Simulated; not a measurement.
# K2Se (Fm-3m): single point with PBE

Aim: the single point of K2Se with PBE.

All numbers are computed with an electronic-structure code; they aren't measurements. Logs are shortened: lines on timing, memory, paths and dates and some standing lists are left out, and cuts for length are marked.

## Step 1: The structure

Symmetry: Fm-3m, No. 225, cubic system. Conventional cell: a = 7.676 Å, b = 7.676 Å, c = 7.676 Å, α = 90.00°, β = 90.00°, γ = 90.00°. Se (site symmetry m-3m) is surrounded by 8 K at 3.32 Å. Around K (site symmetry -43m) lie 4 Se at 3.32 Å.

## Step 2: Single point, PBE

The input, input.yaml:

```yaml
crystal:
  lattice:
    - [0.0, 3.838, 3.838]
    - [3.838, 0.0, 3.838]
    - [3.838, 3.838, 0.0]
  atoms:
    - { symbol: Se, position: [0.0, 0.0, 0.0] }
    - { symbol: K, position: [0.75, 0.75, 0.75] }
    - { symbol: K, position: [0.25, 0.25, 0.25] }
kpoints:
  mp_grid: { grid: [4, 4, 4] }
scf:
  occupations: { method: fermi_dirac, width: 0.03 }
hamiltonian:
  xc: pbe
  pseudopotentials: { kind: all_electron, lapw: { basis_error: 0.002 } }
output:
  forces: true
  stress: true
  eigenvalues: true
```

Potentials or basis: all-electron LAPW, scalar-relativistic.

Started as:

```
> dft run input.yaml --threads 2 --pin off --max-ram 6144MiB --backend cpu --events-out ev --progress --plain --runs-dir out
```

Log:

```text
Warning: RAYON_NUM_THREADS=2 ignored (pool sized by the plan → 2); use --threads N
LAPW: plane waves up to 5.494 Å⁻¹, error target 2.0e-3 eV per atom; small_component_spin mean_spin; K in spheres of 1.674 Å, 9 of its electrons in bands, Dirac shells []; Se in spheres of 1.650 Å, 24 of its electrons in bands, Dirac shells [] (how accurate: hamiltonian.pseudopotentials.lapw.basis_error, Limitations)
Engine: dft, aarch64-unknown-linux-gnu
Pseudopotentials: kind: all_electron
Pseudopotential: Se, LAPW, valence charge 24, lapw/all_electron/scalar/gaussian/Se, Koelling and Harmon's equation, gaussian nucleus
Pseudopotential: K, LAPW, valence charge 9, lapw/all_electron/scalar/gaussian/K, Koelling and Harmon's equation, gaussian nucleus
Functional definition: PBE
  parameter kappa = 0.804
  parameter beta = 0.06672455060314922
  exchange = pbe_x(kappa = kappa, mu = beta*pi^2/3)
  correlation = pbe_c(beta = beta)
Crystal: 3 atoms, lattice volume = 113.069 Å³
Basis set: ecut = 114.98847055573121 eV, 331 PW (Γ), exchange–correlation at level 2
Bands: 26, of which v1, the nominal top of the filled ones, is band 21 counted from 1 (20 counted from 0)
Symmetry: 48 space group operations
Space group: Fm-3m (ITA 225), of the structure as read, at distance tolerance 4.8e-5 Å
k-points: 8 of 64
Non-local potential: Se, projectors of the file, none
Non-local potential: K, projectors of the file, none
Initial density: superposition of atomic densities (chi_scale 0.1, normalization cell, long waves kept (reshape's long-wave potential 0.00 eV rms))
Initial wavefunctions: plane waves of lowest kinetic energy (no species holds an atomic orbital)
Functional: x = pbe(κ = 0.804, μ = 0.2195149727645171), c = pbe(β = 0.06672455060314922)
iter 1 solved again at ethr=5.77e-3 eV; its pass at ethr=1.00e-1 eV (dr2=2.42e0 eV) is discarded
SCF iter   1: F=—  HF=-98899.259943 eV  |F-HF|=—  |Δ(HF+E_count)|=         —  Δρ=2.41e-2  dr2=2.42e0  ethr=5.77e-3  ⟨swp⟩=2.0  Hψ=1371  notcnv=0
preconditioner: auto → none  [insulator: Δε(μ)=3.386 eV  Ē_g=14.394 eV  σ=0.030 eV  W_gap=1.00  n_scr=14 (ndim 8)  ℏωp=15.6 eV  f_vac=0.051  D(μ)=0.00/eV (n_scr^D=0)  ε∞_Penn≈2.2]
iter 2 solved again at ethr=5.80e-5 eV; its pass at ethr=5.77e-3 eV (dr2=2.44e-2 eV) is discarded
SCF iter   2: F=—  HF=-98898.285336 eV  |F-HF|=—  |Δ(HF+E_count)|=   9.75e-1  Δρ=4.38e-3  dr2=2.44e-2  ethr=5.80e-5  ⟨swp⟩=2.2  Hψ=1187  notcnv=0
SCF iter   3: F=—  HF=-98898.209591 eV  |F-HF|=—  |Δ(HF+E_count)|=   7.57e-2  Δρ=3.36e-3  dr2=4.80e-2  ethr=5.80e-5  ⟨swp⟩=3.0  Hψ=762  notcnv=0
SCF iter   4: F=—  HF=-98898.218412 eV  |F-HF|=—  |Δ(HF+E_count)|=         —  Δρ=8.16e-4  dr2=2.48e-3  ethr=5.80e-5  ⟨swp⟩=3.0  Hψ=732  notcnv=0
the basis was enlarged: its passes take 50.2 KiB over the memory plan, 2 of 2 planned eigensolver slots
SCF iter   5: F=—  HF=-98898.219544 eV  |F-HF|=—  |Δ(HF+E_count)|=   1.13e-3  Δρ=1.52e-4  dr2=5.18e-5  ethr=5.90e-6  ⟨swp⟩=3.0  Hψ=734  notcnv=0
SCF iter   6: F=—  HF=-98898.219758 eV  |F-HF|=—  |Δ(HF+E_count)|=   2.14e-4  Δρ=3.44e-5  dr2=5.08e-6  ethr=1.23e-7  ⟨swp⟩=3.0  Hψ=720  notcnv=0
SCF iter   7: F=—  HF=-98898.219761 eV  |F-HF|=—  |Δ(HF+E_count)|=   2.91e-6  Δρ=1.05e-5  dr2=4.77e-7  ethr=1.21e-8  ⟨swp⟩=3.0  Hψ=693  notcnv=0
SCF iter   8: F=-98898.219761 eV  HF=-98898.219761 eV  |F-HF|=2.09e-8  |Δ(HF+E_count)|=   3.28e-8  Δρ=1.32e-6  dr2=4.91e-9  ethr=1.14e-9  ⟨swp⟩=3.0  Hψ=692  notcnv=0
SCF 1 converged in 8 iterations: F = -98898.219761 eV  dr2 = 4.91e-9
SCF converged after 8 iterations
Free energy (F): -98898.219761 eV
Harris-Foulkes:  -98898.219761 eV  (|F-HF|=2.09e-8)
Internal energy: -98898.219761 eV  (E = F + TS)
E sigma→0 (E₀):  -98898.219761 eV
Fermi energy:    4.309814 eV
--- Per-component energies (eV) ---
  E_band       = -1885.428514
  E_kinetic    = 100691.666387
  E_xc         = -4217.837161
  E_electrostatic = -195372.048987  (all electrons and nuclei)
  E_smearing   = -0.000000  (= −TS)
  E_closure    = 0.000000  (closes the sum)
  E_atoms      = -98889.355647  (free atoms, spherical and without spin; not in F)
  Σ components = -98898.219761   (vs F -98898.219761, Δ=0.00e0)
  Basis errors (estimates in eV, not in F): energy 8.4e-4 per atom: plane waves 7.5e-4 (4.2e-4 summed), levels above the bands 1.7e-83, relativity 9.2e-8, radial functions 8.9e-5, core shells 1.3e-7; eigenvalues (radial functions only) 4.2e-6; not estimated: angular momenta, meshes, grids; target (lapw.basis_error) 2.0e-3; muffin-tin radii K 1.674 Å, Se 1.650 Å
--- Forces (eV/Å), atoms counted from 1 ---
  atom   1  Se     0.00000000     0.00000000    -0.00000000
  atom   2  K     -0.00000000     0.00000000    -0.00000000
  atom   3  K     -0.00000000     0.00000000     0.00000000
  max |Σ_I F_I| component: 1.85e-17 eV/Å
--- Stress (GPa, compression-positive) ---
        0.463933       0.000000       0.000000
        0.000000       0.463933       0.000000
        0.000000       0.000000       0.463933
  P = ⅓ Tr σ = 0.4639 GPa (4.639 kbar)
--- Band table (eV; the first three rows and the last of 8) ---
  k-point 0: bands = ["-201.9775", "-141.4430", "-141.4430", "-141.4430", "-41.6546", "-41.6546", "-41.6546", "-41.6529", "-41.6529", "-26.1587", "-26.1042", "-9.7346", "-9.7346", "-9.7346", "-9.5568", "-9.5568", "-9.5568", "-6.8393", "3.0473", "3.0473", "3.0473", "5.3340", "8.5037", "8.5037", "10.5084", "10.5084"]
  k-point 1: bands = ["-201.9775", "-141.4430", "-141.4430", "-141.4430", "-41.6546", "-41.6546", "-41.6546", "-41.6529", "-41.6529", "-26.1504", "-26.1119", "-9.7270", "-9.7114", "-9.7114", "-9.6195", "-9.5854", "-9.5854", "-6.7555", "2.6983", "3.0982", "3.0982", "6.4027", "8.5574", "8.5574", "9.3832", "10.1959"]
  k-point 2: bands = ["-201.9775", "-141.4430", "-141.4430", "-141.4430", "-41.6546", "-41.6546", "-41.6546", "-41.6529", "-41.6529", "-26.1308", "-26.1308", "-9.7335", "-9.6641", "-9.6553", "-9.6553", "-9.6470", "-9.6470", "-6.6773", "2.5239", "3.1489", "3.1489", "7.6976", "7.8786", "8.7171", "8.7171", "10.4818"]
  k-point 7: bands = ["-201.9775", "-141.4430", "-141.4430", "-141.4430", "-41.6546", "-41.6546", "-41.6546", "-41.6529", "-41.6529", "-26.1306", "-26.1306", "-9.8765", "-9.7987", "-9.6566", "-9.6566", "-9.5187", "-9.5167", "-6.6359", "2.7856", "2.7856", "3.1619", "6.7981", "8.7157", "8.7157", "9.4998", "10.1726"]
```

It took 1.9 s on 2 threads of Arm Neoverse V2, shared host; peak memory 0.23 GiB.

Results:

| Property | Result |
| --- | --- |
| Free energy | -98898.2198 eV |
| Pressure | 0.5 GPa |
| Band gap on the k mesh | 2.15 eV, indirect (least direct gap 2.29 eV) |

Levels at points of the mesh, in eV from the valence-band top:
```
             k point  band 17  band 18  band 19  band 20  band 21  band 22  band 23  band 24  band 25  band 26
  (0.00, 0.00, 0.00)   -12.74   -10.02    -0.13    -0.13    -0.13     2.15     5.32     5.32     7.33     7.33
 (0.00, 0.00, -0.50)   -12.83    -9.86    -0.66    -0.03    -0.03     4.52     4.70     5.54     5.54     7.30
(0.00, -0.50, -0.50)   -12.69    -9.82    -0.76     0.00     0.00     3.37     4.95     6.40     6.54     7.21
```
